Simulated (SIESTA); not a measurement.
# Na2Te under changes of volume

One of the cells (32.605 Å³/atom); the others are scaled copies at fixed shape and fractional positions:

```
CELL_PARAMETERS angstrom
0.00000 3.65700 3.65700
3.65700 0.00000 3.65700
3.65700 3.65700 0.00000
ATOMIC_POSITIONS crystal
Te 0.00000 0.00000 0.00000
Na 0.75000 0.75000 0.75000
Na 0.25000 0.25000 0.25000
```

| Item | Value |
| --- | --- |
| Program | SIESTA 5.4.2 |
| Functional | LDA |
| Potentials or basis | PseudoDojo 0.4 standard (LDA files) |
| Basis | DZP (energy shift 0.003 Ry; two zetas on semicore shells) |
| Grid cutoff | 800 Ry |
| Energy shift | 0.003 Ry |
| k mesh | 6 × 6 × 6 |
| Occupations | fermi-dirac, width 0.05 eV |
| Spin | no spin polarisation |

| volume (Å³/atom) | energy over the lowest point (meV/atom) | pressure (GPa) | gap on the mesh (eV) |
| --- | --- | --- | --- |
| 30.649 | 0.00 | -0.1 | 2.07 |
| 31.301 | 1.24 | -0.5 | 2.01 |
| 31.953 | 4.21 | -0.9 | 1.95 |
| 32.605 | 8.73 | -1.3 | 1.90 |
| 33.257 | ? | ? | ? |
| 33.909 | 21.83 | -1.9 | 1.80 |
| 34.561 | 30.14 | -2.2 | 1.75 |

**Question.** What does the run at 33.257 Å³/atom give?

**Answer.** Energy over the lowest point 14.64 meV/atom; pressure -1.6 GPa; gap on the mesh 1.85 eV.

Worked out: A Birch-Murnaghan fit of order 3 (a polynomial in V^(-2/3)) to the other rows has its minimum at 30.54 Å³/atom, just outside them, with B0 = V·E''(V) = 22 GPa and B' = 4.0. It gives 14.65 meV/atom at 33.257 Å³/atom, against the run's 14.64, and -dE/dV = -1.6 GPa, against -1.6. A straight line through the other rows of the gap, of slope -2.64 eV per unit of ln V (its deformation potential), gives 1.85 eV, against the run's 1.85.

Energies are extrapolated to zero smearing.

Caveats: spin-orbit coupling is left out, which moves the levels of the heavy elements; the basis of atomic orbitals isn't converged, which shifts pressures, moduli and gaps.

A mesh can miss the band edges.

Cost: 7 timed runs behind this (LDA single point; inputs of 3 atoms) took 33 to 41 s of wall time each (median 35 s), on one thread of Arm Neoverse V1. Launch command of the longest: `siesta < Na2Te.fdf > Na2Te.out 2>&1`. The hosts were shared with other jobs.
